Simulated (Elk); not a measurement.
**C: equation of state with PBEsol**

**The experiment to reproduce.**

From “Equation of state of cubic boron nitride at high pressures and temperatures”, 2007, arxiv:cond-mat/0702656, for a bulk crystal of C: bulk modulus 444.8 ± 0.8 GPa.

Crystal: C.

```
C
1.0
     0.00000    1.78337    1.78337
     1.78337    0.00000    1.78337
     1.78337    1.78337    0.00000
C
2
Direct
  0.75000 0.75000 0.75000
  0.50000 0.50000 0.50000
```

This isn't the form of C at room conditions, which is graphite.

```
Program             : Elk 11.2.3 (patched build)
Task                : equation of state
Functional          : PBEsol
Potentials or basis : APW+lo converged
rgkmax              : 10
k mesh              : 13 × 13 × 13
Occupations         : fermi-dirac, width 0.05 eV
Spin                : no spin polarisation
```

```
Equilibrium volume                      : 5.61 Å³/atom
Bulk modulus                            : 451 GPa
Pressure derivative of the bulk modulus : 3.7
```

Energy against volume, from the lowest point:
```
volume (Å³/atom)  energy (meV/atom)
           5.332              20.64
           5.445               6.61
           5.558               0.00
           5.672               0.14
           5.785               6.43
           5.899              18.30
           6.012              35.25
```

All runs of the series together: 15 min on 2 threads of Arm Neoverse V1, with other jobs on the host.

A measured bulk modulus of C is 444.8 GPa (quoted in “Equation of state of cubic boron nitride at high pressures and temperatures”, 2007, arxiv:cond-mat/0702656); the calculated 451 GPa misses it by +1.3 %. 3 values of this kind are on record (442 to 444.8 GPa); this one was drawn at random among those near their median, those with a stated uncertainty first. The fit is for a static lattice scaled at fixed shape and fixed fractional positions. The cell as given is a measured one (5.67 Å³/atom); PBEsol puts the equilibrium volume -1.1 % from it, thermal expansion not counted.
